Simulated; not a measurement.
# CsAuBr3 (I4/mmm): reference runs, part 2 of 2

Earlier steps stand in the parts before.

## 3. Single point, PBE (atoms moved at random, drawn with an rms of 0.05 Å)

input.yaml reads:

```yaml
crystal:
  lattice:
    - [-3.8796, 3.8796, 5.65395]
    - [3.8796, -3.8796, 5.65395]
    - [3.8796, 3.8796, -5.65395]
  atoms:
    - { symbol: Au, position: [0.51405, 0.510705, 0.013444] }
    - { symbol: Au, position: [0.003807, 0.004448, 0.00238] }
    - { symbol: Cs, position: [0.250907, 0.746036, 0.499005] }
    - { symbol: Cs, position: [0.746333, 0.249795, 0.498202] }
    - { symbol: Br, position: [0.284593, 0.290381, 0.004833] }
    - { symbol: Br, position: [0.711931, 0.71206, 0.002924] }
    - { symbol: Br, position: [0.779278, 0.220125, -0.003262] }
    - { symbol: Br, position: [0.782111, 0.781271, 0.561988] }
    - { symbol: Br, position: [0.220381, 0.77315, -0.005169] }
    - { symbol: Br, position: [0.220865, 0.223829, 0.440806] }
kpoints:
  mp_grid: { grid: [5, 5, 5] }
scf:
  occupations: { method: fermi_dirac, width: 0.05 }
hamiltonian:
  xc: pbe
  pseudopotentials: { kind: all_electron, lapw: { basis_error: 0.001 } }
output:
  forces: true
  stress: true
  eigenvalues: true
  populations: true
```

Potentials or basis: all-electron LAPW, scalar-relativistic.

Run with:

```console
$ dft run input.yaml --threads 8 --pin off --max-ram 24576MiB --backend cpu --events-out ev --progress --plain --runs-dir out
```

What it wrote:

```text
Warning: RAYON_NUM_THREADS=8 ignored (pool sized by the plan → 8); use --threads N
Au: projections on atomic orbitals take those of the free atom 1s2 2s2 2p6 3s2 3p6 3d10 4s2 4p6 4d10 4f14 5s2 5p6 5d10 6s1, of charge +0.00 (hamiltonian.pseudopotentials.projection_atoms)
Cs: projections on atomic orbitals take those of the free atom 1s2 2s2 2p6 3s2 3p6 3d10 4s2 4p6 4d10 5s2 5p6 6s1, of charge +0.00 (hamiltonian.pseudopotentials.projection_atoms)
Br: projections on atomic orbitals take those of the free atom 1s2 2s2 2p6 3s2 3p6 3d10 4s2 4p5, of charge +0.00 (hamiltonian.pseudopotentials.projection_atoms)
LAPW: plane waves up to 9.941 Å⁻¹, error target 1.0e-3 eV per atom; small_component_spin mean_spin; Br in spheres of 1.111 Å, 25 of its electrons in bands, Dirac shells []; Cs in spheres of 1.206 Å, 27 of its electrons in bands, Dirac shells []; Au in spheres of 1.206 Å, 49 of its electrons in bands, Dirac shells [] (how accurate: hamiltonian.pseudopotentials.lapw.basis_error, Limitations)
Engine: dft, x86_64-unknown-linux-gnu
Pseudopotentials: kind: all_electron
Pseudopotential: Au, LAPW, valence charge 49, lapw/all_electron/scalar/gaussian/Au, Koelling and Harmon's equation, gaussian nucleus
Pseudopotential: Cs, LAPW, valence charge 27, lapw/all_electron/scalar/gaussian/Cs, Koelling and Harmon's equation, gaussian nucleus
Pseudopotential: Br, LAPW, valence charge 25, lapw/all_electron/scalar/gaussian/Br, Koelling and Harmon's equation, gaussian nucleus
Functional definition: PBE
  parameter kappa = 0.804
  parameter beta = 0.06672455060314922
[... 67 lines left out ...]
  k-point 2: bands = ["-536.1985", "-536.1952", "-536.0513", "-534.6741", "-534.6716", "-534.6601", "-316.1933", "-316.0737", "-316.0021", "-316.0005", "-315.9926", "-314.6041", "-314.5817", "-314.5724", "-314.5500", "-314.5487", "-224.7390", "-224.7246", "-224.6679", "-224.6632", "-224.5707", "-224.3417", "-207.0392", "-207.0371", "-160.3147", "-160.2994", "-160.2363", "-160.2350", "-160.1026", "-160.0797", "-160.0691", "-160.0661", "-160.0551", "-160.0122", "-160.0051", "-160.0020", "-159.9959", "-159.9282", "-159.9280", "-159.8658", "-159.7026", "-159.7025", "-147.5762", "-147.5761", "-147.5752", "-147.5743", "-147.5738", "-147.5731", "-98.7659", "-97.3026", "-71.9198", "-71.9187", "-71.8255", "-71.7419", "-71.7311", "-71.7299", "-71.7253", "-70.3531", "-70.3319", "-70.3296", "-70.3154", "-70.3148", "-70.2943", "-70.2876", "-61.0991", "-61.0990", "-61.0985", "-61.0982", "-61.0979", "-61.0970", "-61.0970", "-61.0966", "-61.0960", "-61.0957", "-53.5725", "-53.5576", "-53.5127", "-53.5052", "-53.4982", "-53.4968", "-53.4923", "-53.4904", "-53.4390", "-53.4345", "-53.4318", "-53.4280", "-53.3766", "-53.3290", "-53.3285", "-53.3250", "-53.3249", "-53.3154", "-53.3150", "-53.2635", "-53.2631", "-53.2559", "-53.2554", "-53.1931", "-53.1927", "-53.1347", "-53.0912", "-53.0911", "-52.9691", "-52.9687", "-50.3981", "-50.3795", "-49.8165", "-49.0320", "-48.6446", "-48.6356", "-13.6252", "-13.6220", "-7.9525", "-7.6166", "-7.4509", "-7.4219", "-7.3708", "-7.0852", "-0.4997", "-0.4904", "-0.4569", "-0.4557", "-0.4449", "-0.4305", "0.7493", "1.0514", "1.5333", "1.7332", "2.4324", "2.5247", "3.1671", "3.2282", "3.2423", "3.3464", "3.6007", "3.8545", "4.2333", "4.5227", "4.8186", "4.8623", "4.8838", "4.9526", "5.2042", "5.2965", "5.3696", "5.3858", "5.4475", "5.6290", "5.8218", "5.9550", "6.1233", "8.4303", "10.7846", "12.1768", "12.4437", "12.5588", "12.5931", "12.8550", "12.9327", "13.0932", "13.1342", "13.4782", "13.5934", "13.6920", "13.9231", "14.2463", "14.2709", "14.4021", "14.6779", "14.8130", "14.9342", "15.3401", "15.5481", "15.8720", "15.9431", "16.0325", "16.2495", "16.5730", "16.6453", "16.8241", "17.0452", "17.1948"]
  k-point 62: bands = ["-536.1985", "-536.1952", "-536.0513", "-534.6741", "-534.6716", "-534.6601", "-316.1933", "-316.0737", "-316.0021", "-316.0005", "-315.9926", "-314.6041", "-314.5817", "-314.5724", "-314.5500", "-314.5487", "-224.7390", "-224.7246", "-224.6679", "-224.6632", "-224.5707", "-224.3417", "-207.0392", "-207.0371", "-160.3147", "-160.2994", "-160.2363", "-160.2350", "-160.1026", "-160.0797", "-160.0691", "-160.0661", "-160.0551", "-160.0122", "-160.0051", "-160.0020", "-159.9959", "-159.9282", "-159.9280", "-159.8658", "-159.7026", "-159.7025", "-147.5762", "-147.5761", "-147.5752", "-147.5743", "-147.5738", "-147.5731", "-98.7659", "-97.3026", "-71.9198", "-71.9187", "-71.8255", "-71.7419", "-71.7311", "-71.7299", "-71.7253", "-70.3531", "-70.3319", "-70.3296", "-70.3154", "-70.3148", "-70.2943", "-70.2876", "-61.0991", "-61.0990", "-61.0985", "-61.0982", "-61.0979", "-61.0970", "-61.0970", "-61.0966", "-61.0960", "-61.0957", "-53.5725", "-53.5576", "-53.5127", "-53.5052", "-53.4982", "-53.4968", "-53.4923", "-53.4904", "-53.4390", "-53.4345", "-53.4318", "-53.4280", "-53.3766", "-53.3290", "-53.3285", "-53.3250", "-53.3249", "-53.3154", "-53.3150", "-53.2635", "-53.2631", "-53.2559", "-53.2554", "-53.1931", "-53.1927", "-53.1347", "-53.0912", "-53.0911", "-52.9691", "-52.9687", "-50.3981", "-50.3795", "-49.8165", "-49.0320", "-48.6446", "-48.6356", "-13.6256", "-13.6219", "-7.9655", "-7.6084", "-7.4429", "-7.4176", "-7.3730", "-7.0823", "-0.5135", "-0.5056", "-0.4711", "-0.4682", "-0.4565", "-0.4390", "0.8206", "1.0785", "1.5419", "1.7285", "2.4375", "2.5659", "2.8474", "3.1387", "3.1580", "3.2276", "3.3541", "4.1480", "4.2027", "4.6531", "4.8224", "4.9489", "5.0081", "5.0546", "5.2317", "5.2748", "5.4680", "5.5809", "5.6360", "5.7921", "5.9391", "6.0866", "6.1360", "8.0298", "10.1964", "11.5597", "12.0532", "12.3059", "12.4335", "12.7145", "12.7583", "13.0171", "13.2113", "13.3264", "13.4786", "13.6174", "13.8470", "13.9498", "14.3855", "14.5411", "14.9005", "15.0167", "15.5244", "15.6616", "15.9003", "16.0291", "16.1418", "16.2832", "16.7316", "16.7830", "16.9123", "17.0374", "17.4117", "17.4854"]
--- Löwdin populations: 10 sites ---
  site symbol       q [e]
     0     Au     78.5591
     1     Au     78.2331
     2     Cs     54.2523
     3     Cs     54.2523
     4     Br     35.4599
     5     Br     35.4018
     6     Br     35.3512
     7     Br     35.3550
     8     Br     35.3648
     9     Br     35.3620
  spilling = 0.000855 (of n_electrons = 478.000000)
```

It took 8.9 min on 8 threads of Intel Xeon Platinum 8259CL at 2.50GHz (Skylake/Cascade Lake), shared host; peak memory 7.7 GiB.

Results:

* Free energy: -1883780.5867 eV
* Pressure: 2.9 GPa
* Largest force: 1.874 eV/Å
* Band gap on the k mesh: 1.01 eV, indirect (least direct gap 1.02 eV)
* Loewdin charges: Au +0.44, +0.77; Cs +0.75; Br -0.46, -0.40, -0.35, -0.36 e

Forces in eV/Å, atoms in the order of the input:
```
Au  -0.044 -0.098 -1.871
Au  -0.432  0.165 -0.109
Cs   0.028 -0.015  0.018
Cs  -0.007  0.007  0.011
Br  -0.036  0.054  0.453
Br  -0.020  0.009  1.523
Br   0.722 -0.674 -0.011
Br  -0.641 -0.642 -0.003
Br  -0.296  0.410  0.011
Br   0.727  0.783 -0.022
```

Stress tensor (GPa, compression positive):
```
 3.03  0.29 -0.01
 0.29  3.10 -0.05
-0.01 -0.05  2.68
```

Caveat: spin-orbit coupling is left out, which moves the levels of the heavy elements; an odd mesh through Γ misses points on the zone boundary, where band edges often lie.
